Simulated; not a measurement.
# Calculated with an electronic-structure code: LuH2, vacancy hop by nudged elastic band

input.yaml:

```yaml
crystal:
  lattice:
    - [0.0, 5.106462, 5.106462]
    - [5.106462, 0.0, 5.106462]
    - [5.106462, 5.106462, 0.0]
  atoms:
    - { symbol: Lu, position: [-0.00011651, -0.00043191, -0.00413294] }
    - { symbol: H, position: [0.12106437, 0.12925464, 0.12670464] }
    - { symbol: H, position: [0.37484887, 0.37700617, 0.37581354] }
    - { symbol: Lu, position: [0.00298519, -0.00083575, 0.49930037] }
    - { symbol: H, position: [0.13023806, 0.12218982, 0.62660833] }
    - { symbol: H, position: [0.37145507, 0.37277678, 0.87711156] }
    - { symbol: Lu, position: [0.00332132, 0.49781003, 0.00022213] }
    - { symbol: H, position: [0.12406473, 0.62797282, 0.12661766] }
    - { symbol: H, position: [0.37735508, 0.87151945, 0.37729141] }
    - { symbol: Lu, position: [-0.00045556, 0.49779256, 0.50116395] }
    - { symbol: H, position: [0.12291211, 0.626804, 0.62607298] }
    - { symbol: H, position: [0.37590709, 0.87630064, 0.8731366] }
    - { symbol: Lu, position: [0.50362185, 0.00102258, -0.00331625] }
    - { symbol: H, position: [0.62339454, 0.12509338, 0.12543449] }
    - { symbol: Lu, position: [0.49543978, 0.00781857, 0.49579377] }
    - { symbol: H, position: [0.62483266, 0.12261592, 0.62976968] }
    - { symbol: H, position: [0.87782448, 0.37572744, 0.87334948] }
    - { symbol: Lu, position: [0.49828446, 0.50777916, -0.00569589] }
    - { symbol: H, position: [0.62248762, 0.62404928, 0.12869535] }
    - { symbol: H, position: [0.87015004, 0.87632233, 0.37503418] }
    - { symbol: Lu, position: [0.50092686, 0.49890442, 0.50201025] }
    - { symbol: H, position: [0.62792518, 0.62614366, 0.62098098] }
    - { symbol: H, position: [0.87639335, 0.87251438, 0.87899213] }
kpoints:
  mp_grid: { grid: [3, 3, 3] }
magnetization:
  spin_polarized: false
scf:
  occupations: { method: fermi_dirac, width: 0.1 }
hamiltonian:
  pseudopotentials: { kind: paw }
  xc: pbe
basis:
  ecutwfc: 420
neb:
  images: 5
  relax_end_points: true
  climbing: true
  f_tol: 0.1
  max_iterations: 40
  order_check: false
  final_atoms:
    - { symbol: Lu, position: [-0.00011651, -0.00043191, -0.00413294] }
    - { symbol: H, position: [0.12106437, 0.12925464, 0.12670464] }
    - { symbol: H, position: [0.37484887, 0.37700617, 0.37581354] }
    - { symbol: Lu, position: [0.00298519, -0.00083575, 0.49930037] }
    - { symbol: H, position: [0.13023806, 0.12218982, 0.62660833] }
    - { symbol: H, position: [0.37145507, 0.37277678, 0.87711156] }
    - { symbol: Lu, position: [0.00332132, 0.49781003, 0.00022213] }
    - { symbol: H, position: [0.12406473, 0.62797282, 0.12661766] }
    - { symbol: H, position: [0.37735508, 0.87151945, 0.37729141] }
    - { symbol: Lu, position: [-0.00045556, 0.49779256, 0.50116395] }
    - { symbol: H, position: [0.12291211, 0.626804, 0.62607298] }
    - { symbol: H, position: [0.37590709, 0.87630064, 0.8731366] }
    - { symbol: Lu, position: [0.50362185, 0.00102258, -0.00331625] }
    - { symbol: H, position: [0.62339454, 0.12509338, 0.12543449] }
    - { symbol: Lu, position: [0.49543978, 0.00781857, 0.49579377] }
    - { symbol: H, position: [0.62483266, 0.12261592, 0.62976968] }
    - { symbol: H, position: [0.87782448, 0.37572744, 0.87334948] }
    - { symbol: Lu, position: [0.49828446, 0.50777916, -0.00569589] }
    - { symbol: H, position: [0.87246562, 0.37217716, 0.38288582] }
    - { symbol: H, position: [0.87015004, 0.87632233, 0.37503418] }
    - { symbol: Lu, position: [0.50092686, 0.49890442, 0.50201025] }
    - { symbol: H, position: [0.62792518, 0.62614366, 0.62098098] }
    - { symbol: H, position: [0.87639335, 0.87251438, 0.87899213] }
```

Launch command:

```bash
dft run input.yaml --threads 4 --pin off --max-ram 8192MiB --backend cpu --events-out ev --progress --plain --runs-dir out
```

Origin of the cell: a database entry, scaled a little.

The cell is 2×2×2 cells of LuH2 with one H taken out; atom 19 (H) hops into the empty site, 2.58 Å away before the end points are relaxed. All atoms were shaken by about 0.02 Å first.

Output (shortened):

```
Warning: neb: disabling space-group detection — the band's intermediate images generally break the endpoint symmetry, so no spatial operation reduces the k-mesh or symmetrises the density, ex […]
Pseudopotentials: kind: paw
Pseudopotential: Lu, paw, valence charge 25, recommended cutoff 420 eV (normal), Lu.paw
Pseudopotential: H, paw, valence charge 1, recommended cutoff 420 eV (normal), H.paw
Functional definition: PBE
  exchange = pbe_x(kappa = kappa, mu = beta*pi^2/3)
  correlation = pbe_c(beta = beta)
parallel-image band execution: 4 concurrent image workers
NEB image 0
Crystal: 23 atoms, lattice volume = 266.312 Å³
Basis set: ecut = 420 eV, 5161 PW (Γ), exchange–correlation on 100×100×100 points (8 copies of the dense FFT grid, shifted against one another)
Bands: 131, of which v1, the nominal top of the filled ones, is band 108 counted from 1 (107 counted from 0)
[… 6 lines left out …]
Initial density: superposition of atomic densities (neutral atoms: chi_scale 0, normalization atom), corrected by the library's trained network
Functional: x = pbe(κ = 0.804, μ = 0.219515), c = pbe(β = 0.066725)
SCF iter   1: F=—  HF=-118111.886056 eV  Δρ=2.24e-3  dr2=3.91e-2  defer=25
SCF iter   2: F=—  HF=-118111.866763 eV  Δρ=1.39e-3  dr2=1.71e-2  defer=48
SCF iter   3: F=—  HF=-118111.866800 eV  Δρ=8.47e-4  dr2=1.70e-3  defer=48
[… 4 lines left out …]
SCF iter   8: F=—  HF=-118111.864023 eV  Δρ=1.56e-5  dr2=8.83e-7  defer=48
SCF iter   9: F=—  HF=-118111.864023 eV  Δρ=6.96e-6  dr2=1.69e-7  defer=48
SCF iter  10: F=-118111.864023 eV  HF=-118111.864023 eV  Δρ=2.11e-6  dr2=1.14e-8
NEB iter   1: max|band force component| = 1.433e0 eV/Å  barrier→ = 1.2806 eV  barrier← = 1.2807 eV  Δτ_max = 0.2000 Å  (77 SCF iters)
NEB iter   2: max|band force component| = 8.329e-1 eV/Å  barrier→ = 1.5484 eV  barrier← = 1.5484 eV  Δτ_max = 0.1779 Å  (66 SCF iters)
NEB iter   3: max|band force component| = 1.957e-1 eV/Å  barrier→ = 0.9414 eV  barrier← = 0.9415 eV  CI = image 3  Δτ_max = 0.0421 Å  (67 SCF iters)
NEB iter   4: max|band force component| = 4.623e-2 eV/Å  barrier→ = 0.9213 eV  barrier← = 0.9214 eV  CI = image 3  Δτ_max = 0.0000 Å  (44 SCF iters)
--- NEB band (7 images, 4 band iterations, 254 SCF iterations, 62 more in tests of the images' electronic states and relaxations of end points) ---
  forward barrier  = 0.921296 eV
  backward barrier = 0.921365 eV
  lagrangian_above_aufbau_ev (what the smearing adds, to first order; not taken off the barriers): saddle image -0.070355 eV, end points -0.116837 and -0.117011 eV
  climbing image's point = of an order that was not read
  energies are F+E_penalty+E_count in eV, relative to image 0
  image     s (Å)  Δ vs image 0  max|band force component| (eV/Å)
      0    0.0000      0.000000                                 —
      1    0.4422      0.240173                          3.062e-2
      2    0.8846      0.705460                          3.039e-2
  *   3    1.3272      0.921296                          4.623e-2
      4    1.7705      0.704648                          3.029e-2
      5    2.2136      0.238631                          3.178e-2
      6    2.6565     -0.000069                                 —
```

The converged band:

```tsv
image	path over all atoms (Å)	ΔF (eV)	H x	y	z (Å)
0	0.00	0.000	3.83	3.80	6.39
1	0.44	0.240	3.83	4.22	6.39
2	0.88	0.705	3.83	4.66	6.39
3	1.33	0.921	3.83	5.11	6.39
4	1.77	0.705	3.83	5.56	6.39
5	2.21	0.239	3.83	5.99	6.39
6	2.66	0.000	3.83	6.41	6.39
```

Highest image (3), forces in eV/Å:

```xyz
23
Lattice="0.000 5.106 5.106 5.106 0.000 5.106 5.106 5.106 0.000" Properties=species:S:1:pos:R:3:forces:R:3 pbc="T T T" image=3
Lu   -0.041    0.001    0.046    0.017    0.000   -0.017
H     1.287    1.265    1.277    0.010    0.000   -0.010
H     3.831    3.843    3.839   -0.010    0.000    0.010
Lu    2.549    2.555   -0.005    0.000   -0.007    0.000
H     3.833    3.808    1.279    0.000   -0.011    0.000
H     6.386    6.484    3.832    0.000   -0.046    0.000
Lu    2.448    0.001    2.663   -0.045    0.000    0.045
H     3.835    1.265    3.825    0.010    0.000   -0.011
H     6.379    3.843    6.387   -0.010    0.000    0.010
Lu    5.117    2.555    2.563    0.000   -0.007    0.000
H     6.386    3.731    3.832    0.000    0.046    0.000
H     8.939    6.406    6.385    0.000    0.011    0.000
Lu    0.011    2.553    2.563    0.000    0.008    0.000
H     1.280    3.872    3.832    0.000   -0.010    0.000
Lu    2.600    5.107    2.512   -0.016   -0.001    0.017
H     3.831    6.372    3.839   -0.010    0.000    0.010
H     6.394    8.949    6.384    0.010    0.000   -0.010
Lu    2.549    2.553    5.101    0.000    0.008    0.000
H     3.833    5.107    6.386    0.001    0.000    0.000
H     6.386    6.342    8.939    0.000    0.010    0.000
Lu    5.218    5.107    5.001    0.045    0.000   -0.045
H     6.379    6.372    6.387   -0.011    0.000    0.010
H     8.941    8.949    8.931    0.010    0.000   -0.010
```

Barrier of this path: 0.92 eV forwards, 0.92 eV backwards, after 4 band iterations.

Caveats: no moments, though an odd count or open d shells may carry them; no spin-orbit coupling, though heavy elements are present; the k mesh is coarse if the cell is a metal; a small cell with a neutral vacancy and no spin, whose shape can make like sites unlike; the cell is held at a rescaled volume, and strain moves barriers; the hop was drawn among near neighbours and need not be the easiest path; few images and a loose tolerance, and neither the top nor the ends were tested for their order.

It ran for 4.1 min on 4 threads of AMD EPYC 9R45 96-Core Processor (Zen 5), with other jobs on the host, peak memory 2.7 GiB, from the program's own first density.
